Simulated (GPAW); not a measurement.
Runs of GPAW 26.7.0 on NaCl. Symmetry: Pm-3m, No. 221, cubic system. Conventional cell: a = 3.502 Å, b = 3.502 Å, c = 3.502 Å, α = 90.00°, β = 90.00°, γ = 90.00°. Cl (site symmetry m-3m) has 8 Na at 3.03 Å as nearest neighbours. Na (site symmetry m-3m) has 8 Cl at 3.03 Å as nearest neighbours. Measurements of this composition are mostly on another form, of space group No. 225.

```csv
level,gap on the mesh (eV),pressure (GPa),relaxed volume (Å³/atom)
PBE+D3(op),(b),0.0,21.04
PBE+D3,3.98,-0.1,-
PBE+D3M(BJ),4.65,0.0,(a)
PBE+D3(BJ),4.20,0.1,20.16
PBE+D3(BJ)+ATM,4.17,0.1,(c)
```

Alike in all rows: task relaxation of cell and atoms; potentials or basis GPAW PAW data sets (gpaw-data 1.2.1), pw; no spin polarisation; cell relaxed; k mesh 8 × 8 × 8; cutoff (eV) 800; smearing fermi-dirac 0.05 eV.

Question: Estimate the missing entries.

Answer: (a) 18.06; (b) 4.05; (c) 20.34.

Caveats: the real-space grid changes only in steps as the cell moves; the relaxation stopped at its first step, so nothing moved (some runs); the volume moved by over 15 % at a fixed basis, so the end points are rough (some runs).

A k mesh can miss the band edges.

Run times: 5 timed runs behind this (inputs of 2 atoms) took 15 to 62 s of wall time each (median 39 s), on one thread of Arm Neoverse V2. For example: PBE+D3 cell relaxation, 15 s; PBE+D3(BJ) cell relaxation, 39 s. Each time covers all that its run computed. The hosts were shared, so the times are rough.
